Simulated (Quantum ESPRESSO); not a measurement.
# HRh (Fm-3m) in Quantum ESPRESSO: reference runs

How does HRh come out in PBE? The cell is run as given and disturbed.

All numbers are computed with Quantum ESPRESSO 7.5; they aren't measurements. Logs are shortened: lines on timing, memory, paths and dates and some standing lists are left out, and cuts for length are marked.

**1. The crystal as given**

It takes space group Fm-3m (No. 225, cubic). Conventional cell: a = 4.025 Å, b = 4.025 Å, c = 4.025 Å, α = 90.00°, β = 90.00°, γ = 90.00°. Rh (site symmetry m-3m) is surrounded by 6 H at 2.01 Å. H (site symmetry m-3m) is surrounded by 6 Rh at 2.01 Å.

The cell comes from a database or a generator and needn't be the stable form of this composition.

**2. Single point, PBE**

File pw.in:

```
&CONTROL
  calculation = 'scf'
  prefix = 'pwscf'
  outdir = './tmp'
  pseudo_dir = './pseudo'
  tprnfor = .true.
  tstress = .true.
  disk_io = 'nowf'
/
&SYSTEM
  ibrav = 0
  nat = 2
  ntyp = 2
  ecutwfc = 60
  ecutrho = 480
  nbnd = 15
  occupations = 'smearing'
  smearing = 'fd'
  degauss = 0.00367493
/
&ELECTRONS
  conv_thr = 4d-10
  electron_maxstep = 120
  mixing_beta = 0.5
/
ATOMIC_SPECIES
Rh   102.9055 Rh_ONCV_PBE-1.0.oncvpsp.upf
H      1.0080 H.pbe-rrkjus_psl.1.0.0.UPF
CELL_PARAMETERS angstrom
   0.0000000000    2.0124788818    2.0124788818
   2.0124788818    0.0000000000    2.0124788818
   2.0124788818    2.0124788818    0.0000000000
ATOMIC_POSITIONS crystal
Rh     0.0000000000    0.0000000000    0.0000000000
H      0.5000000000    0.5000000000    0.5000000000
K_POINTS automatic
11 11 11 0 0 0
```

Potentials or basis: SSSP 1.3 efficiency PBE.

Launch:

```console
$ OMP_NUM_THREADS=1 pw.x -in pw.in > pw.out
```

pw.out:

```text
This program is part of the open-source Quantum ESPRESSO suite
     for quantum simulation of materials; please cite
[... 9 lines left out ...]
     --------------------
     sticks:   dense  smooth     PW     G-vecs:    dense   smooth      PW
     Sum         955     475    151                19579     6855    1243

     Using Slab Decomposition

     bravais-lattice index     =            0
     lattice parameter (alat)  =       5.3783  a.u.
     unit-cell volume          =     110.0071 (a.u.)^3
     number of atoms/cell      =            2
     number of atomic types    =            2
     number of electrons       =        18.00
     number of Kohn-Sham states=           15
     kinetic-energy cutoff     =      60.0000  Ry
     charge density cutoff     =     480.0000  Ry
     scf convergence threshold =      4.0E-10
     mixing beta               =       0.5000
     number of iterations used =            8  plain     mixing
     Exchange-correlation= PBE
                           (   1   4   3   4   0   0   0)

     celldm(1)=   5.378302  celldm(2)=   0.000000  celldm(3)=   0.000000
     celldm(4)=   0.000000  celldm(5)=   0.000000  celldm(6)=   0.000000

     crystal axes: (cart. coord. in units of alat)
               a(1) = (   0.000000   0.707107   0.707107 )
               a(2) = (   0.707107   0.000000   0.707107 )
               a(3) = (   0.707107   0.707107   0.000000 )

     reciprocal axes: (cart. coord. in units 2 pi/alat)
               b(1) = ( -0.707107  0.707107  0.707107 )
               b(2) = (  0.707107 -0.707107  0.707107 )
               b(3) = (  0.707107  0.707107 -0.707107 )

     PseudoPot. # 1 for Rh read from file:
     Rh_ONCV_PBE-1.0.oncvpsp.upf
     Pseudo is Norm-conserving, Zval = 17.0
     Generated using ONCVPSP code by D. R. Hamann
     Using radial grid of 1442 points,  6 beta functions with:
                l(1) =   0
                l(2) =   0
                l(3) =   1
                l(4) =   1
                l(5) =   2
                l(6) =   2

     PseudoPot. # 2 for H  read from file:
     H.pbe-rrkjus_psl.1.0.0.UPF
     Pseudo is Ultrasoft, Zval =  1.0
     Generated using "atomic" code by A. Dal Corso  v.5.1
     Using radial grid of  929 points,  2 beta functions with:
                l(1) =   0
                l(2) =   0
     Q(r) pseudized with 0 coefficients

     atomic species   valence    mass     pseudopotential
     Rh               17.00   102.90550     Rh( 1.00)
     H                 1.00     1.00800     H ( 1.00)

     48 Sym. Ops., with inversion, found

   Cartesian axes

     site n.     atom                  positions (alat units)
         1        Rh     tau(   1) = (   0.0000000   0.0000000   0.0000000  )
         2        H      tau(   2) = (   0.7071068   0.7071068   0.7071068  )

     number of k points=    56  Fermi-Dirac smearing, width (Ry)=  0.0037
                       cart. coord. in units 2pi/alat
        k(    1) = (   0.0000000   0.0000000   0.0000000), wk =   0.0015026
        k(    2) = (   0.0642824   0.0642824  -0.0642824), wk =   0.0120210
        k(    3) = (   0.1285649   0.1285649  -0.1285649), wk =   0.0120210
        k(    4) = (   0.1928473   0.1928473  -0.1928473), wk =   0.0120210
        k(    5) = (   0.2571297   0.2571297  -0.2571297), wk =   0.0120210
        k(    6) = (   0.3214122   0.3214122  -0.3214122), wk =   0.0120210
[... 48 lines left out ...]
        k(   55) = (  -0.0642824  -0.4499770   0.7071068), wk =   0.0360631
        k(   56) = (   0.0000000  -0.3856946   0.6428243), wk =   0.0360631

     Dense  grid:    19579 G-vectors     FFT dimensions: (  40,  40,  40)

     Smooth grid:     6855 G-vectors     FFT dimensions: (  27,  27,  27)

     Initial potential from superposition of free atoms

     starting charge      17.9996, renormalised to      18.0000
     Starting wfcs are   11 randomized atomic wfcs +    4 random wfcs

     Self-consistent Calculation

     iteration #  1     ecut=    60.00 Ry     beta= 0.50
     Davidson diagonalization with overlap
     ethr =  1.00E-02,  avg # of iterations =  3.6

     Threshold (ethr) on eigenvalues was too large:
     Diagonalizing with lowered threshold

     Davidson diagonalization with overlap
     ethr =  1.63E-05,  avg # of iterations =  3.6

     total energy              =    -218.08786703 Ry
     estimated scf accuracy    <       0.00299389 Ry

     iteration #  2     ecut=    60.00 Ry     beta= 0.50
     Davidson diagonalization with overlap
     ethr =  1.66E-05,  avg # of iterations =  1.0
[... 29 lines left out ...]
     total energy              =    -218.08777613 Ry
     estimated scf accuracy    <          5.9E-10 Ry

     iteration #  7     ecut=    60.00 Ry     beta= 0.50
     Davidson diagonalization with overlap
     ethr =  3.29E-12,  avg # of iterations =  2.0

     End of self-consistent calculation

          k = 0.0000 0.0000 0.0000 (   869 PWs)   bands (ev):

   -58.1579 -25.8248 -25.8248 -25.8248   9.6926  17.6039  17.6039  17.6039
    19.1169  19.1169  31.9021  35.8099  37.5656  37.5656  37.5656

          k = 0.0643 0.0643-0.0643 (   881 PWs)   bands (ev):

   -58.1535 -25.8599 -25.8295 -25.8295   9.9518  17.4768  17.7016  17.7016
    19.0498  19.0498  30.8305  36.1054  37.9415  37.9415  38.6469

          k = 0.1286 0.1286-0.1286 (   881 PWs)   bands (ev):
[... 96 lines left out ...]
   -58.0986 -26.1929 -25.9756 -25.8937  13.7223  15.6381  17.3250  17.8875
    19.8829  21.5214  26.6896  30.8337  35.4484  38.2250  43.3825

          k =-0.0643-0.3214 0.3214 (   866 PWs)   bands (ev):

   -58.1080 -26.1346 -25.9624 -25.8734  13.0013  16.3118  17.0220  18.0061
    19.1738  21.0404  27.3498  32.3141  35.7330  40.3053  41.2951

          k = 0.0000-0.2571 0.2571 (   861 PWs)   bands (ev):

   -58.1211 -26.0628 -25.9249 -25.8545  12.0498  16.8070  17.1826  18.2368
    18.5454  20.3064  27.9191  34.1431  37.2279  39.4986  41.5654

          k = 0.3857 0.0000-0.0000 (   853 PWs)   bands (ev):

   -58.1159 -26.0600 -25.9152 -25.9152  11.7344  16.1614  18.0627  19.0930
    19.0930  19.7820  28.8424  34.5023  34.5023  38.6048  39.7165

          k = 0.4500 0.0643-0.0643 (   857 PWs)   bands (ev):
[... 36 lines left out ...]
   -58.0861 -26.1849 -26.0304 -25.9617  12.2080  15.6695  18.7519  19.5391
    20.6246  23.6935  26.0434  28.5446  32.3850  36.1637  41.6508

          k =-0.0000-0.5143 0.5143 (   866 PWs)   bands (ev):

   -58.0865 -26.1439 -26.0874 -25.9441  12.6892  15.9219  17.9879  19.0731
    20.3048  24.0008  26.5081  27.5162  33.9436  35.7199  44.3326

          k = 0.6428-0.0000 0.0000 (   858 PWs)   bands (ev):

   -58.0859 -26.2163 -25.9794 -25.9794  11.7079  15.3160  20.3032  20.7547
    20.7547  21.4983  26.6299  30.8143  30.8143  34.2386  40.1064

          k =-0.0000-0.6428 0.6428 (   864 PWs)   bands (ev):

   -58.0845 -26.2142 -25.9979 -25.9779  11.8009  15.3801  19.9748  20.1303
    20.7998  23.0816  25.9732  29.5182  31.0426  35.1442  40.3741

          k = 0.2571 0.1286 0.0000 (   871 PWs)   bands (ev):

   -58.1322 -25.9910 -25.8858 -25.8550  11.2208  16.8465  17.6999  18.3146
    18.5210  19.6257  28.7408  35.6466  37.5751  38.1901  42.5281

          k = 0.3214 0.1928-0.0643 (   865 PWs)   bands (ev):

   -58.1184 -26.0808 -25.9173 -25.8698  12.1339  16.5567  17.2868  18.2182
    19.0056  20.2471  27.8315  34.0198  36.4730  39.5770  42.7291

          k = 0.3857 0.2571-0.1286 (   868 PWs)   bands (ev):
[... 26 lines left out ...]
   -58.0920 -26.1829 -26.0176 -25.9241  13.3848  15.8753  17.3295  18.3201
    20.2701  22.4227  26.3848  29.9354  33.7474  37.7568  43.9264

          k =-0.0643-0.3214 0.4500 (   864 PWs)   bands (ev):

   -58.0967 -26.1586 -26.0137 -25.9071  13.3070  16.1301  16.9715  18.3417
    19.7726  21.9173  27.1061  30.5800  33.9408  38.9319  42.5336

          k = 0.0000-0.2571 0.3857 (   860 PWs)   bands (ev):

   -58.1066 -26.1219 -25.9759 -25.8860  12.8211  16.5866  16.7203  18.4155
    19.1681  21.1253  27.6014  32.2691  34.7628  40.7288  40.9001

          k = 0.5143 0.1286 0.0000 (   864 PWs)   bands (ev):

   -58.0961 -26.1586 -25.9738 -25.9494  12.1721  15.7966  18.2644  19.6703
    20.0328  21.2241  27.7719  31.7644  31.8498  37.8805  40.0106

          k =-0.1286-0.5143 0.6428 (   864 PWs)   bands (ev):

   -58.0893 -26.1722 -26.0157 -25.9593  12.4094  15.8775  18.0328  19.3392
    20.5061  22.7472  26.8746  29.6659  31.6173  37.9812  41.5287

          k =-0.0643-0.4500 0.5785 (   859 PWs)   bands (ev):

   -58.0869 -26.1507 -26.0684 -25.9523  12.7515  16.0753  17.6550  18.9129
    20.4700  23.8605  26.3835  28.3287  32.2086  37.7352  44.1266

          k = 0.0000-0.3857 0.5143 (   864 PWs)   bands (ev):

   -58.0897 -26.1284 -26.0860 -25.9319  13.1158  16.2596  17.1165  18.6384
    20.0917  23.0394  27.3106  28.4761  33.0242  38.0078  43.7237

          k =-0.0643-0.5785 0.7071 (   859 PWs)   bands (ev):

   -58.0858 -26.1996 -25.9987 -25.9801  11.9578  15.5257  19.2350  19.9474
    20.7549  23.0547  26.4213  29.8972  30.3694  36.5096  40.4184

          k =-0.0000-0.5143 0.6428 (   863 PWs)   bands (ev):
[... 11 lines left out ...]
   -58.0881 -26.1461 -26.0605 -25.9540  12.9140  16.4372  17.0231  18.7416
    20.4356  23.4692  26.7847  29.1262  31.2209  39.4637  42.9702

          k =-0.0643-0.4500 0.7071 (   861 PWs)   bands (ev):

   -58.0854 -26.1548 -26.0501 -25.9805  12.4985  16.1501  17.7076  19.0898
    20.7545  24.3830  26.6142  29.0744  29.3636  40.0403  41.5612

          k = 0.0000-0.3857 0.6428 (   871 PWs)   bands (ev):

   -58.0850 -26.1171 -26.0953 -25.9782  12.6872  16.5495  17.1692  18.7786
    20.7528  24.8289  27.1679  27.5829  29.8114  40.3433  43.7283

     the Fermi energy is    20.4139 ev

!    total energy              =    -218.08777613 Ry
     estimated scf accuracy    <          5.9E-12 Ry
     smearing contrib. (-TS)   =      -0.00140812 Ry
     internal energy E=F+TS    =    -218.08636801 Ry

     The total energy is F=E-TS. E is the sum of the following terms:
     one-electron contribution =     -53.43511248 Ry
     hartree contribution      =      37.76552519 Ry
     xc contribution           =     -22.73643221 Ry
     ewald contribution        =    -179.68034850 Ry

     convergence has been achieved in   7 iterations

     Forces acting on atoms (cartesian axes, Ry/au):

     atom    1 type  1   force =     0.00000000    0.00000000    0.00000000
     atom    2 type  2   force =     0.00000000   -0.00000000   -0.00000000

     Total force =     0.000000     Total SCF correction =     0.000000

     Computing stress (Cartesian axis) and pressure

          total   stress  (Ry/bohr**3)                   (kbar)     P=       15.46
   0.00010511   0.00000000   0.00000000           15.46        0.00        0.00
   0.00000000   0.00010511   0.00000000            0.00       15.46        0.00
   0.00000000   0.00000000   0.00010511            0.00        0.00       15.46

=------------------------------------------------------------------------------=
   JOB DONE.
=------------------------------------------------------------------------------=
```

Wall time 11 s (1 thread of Arm Neoverse V1, shared host); peak memory 0.05 GiB.

What came out:

```yaml
Free_energy: -2967.2354 eV
Pressure: 1.5 GPa
Band_gap_on_the_k_mesh: none (metal or under the smearing width)
```

**3. Single point, PBE (atoms moved at random, drawn with an rms of 0.05 Å)**

Changes to pw.in since step 2:

```diff
@@ -33,4 +33,4 @@
 ATOMIC_POSITIONS crystal
-Rh     0.0000000000    0.0000000000    0.0000000000
-H      0.5000000000    0.5000000000    0.5000000000
+Rh     0.0067790000   -0.0211260000   -0.0170640000
+H      0.4889540000    0.5164380000    0.5003590000
 K_POINTS automatic
```

Potentials or basis: SSSP 1.3 efficiency PBE.

Launch:

```console
$ OMP_NUM_THREADS=1 pw.x -in pw.in > pw.out
```

It took 1.9 min on 1 thread of Arm Neoverse V1, shared host; peak memory 0.18 GiB.

It converged, with:

| Item | Value |
| --- | --- |
| Free energy | -2967.2333 eV |
| Pressure | 2.1 GPa |
| Largest force | 0.044 eV/Å |
| Band gap on the k mesh | none (metal or under the smearing width) |

Forces on the atoms (eV/Å):
```
Rh   0.043  0.000  0.010
H   -0.043  0.000 -0.010
```

Stress tensor (GPa, compression positive):
```
 2.54  0.00 -0.05
 0.00  1.79  0.00
-0.05  0.00  1.88
```

Levels at points of the mesh, in eV from the Fermi level:
| k point | band 7 | band 8 | band 9 | band 10 | band 11 | band 12 |
| --- | --- | --- | --- | --- | --- | --- |
| (0.00, 0.00, 0.00) | -2.82 | -2.80 | -1.31 | -1.29 | 11.33 | 15.39 |
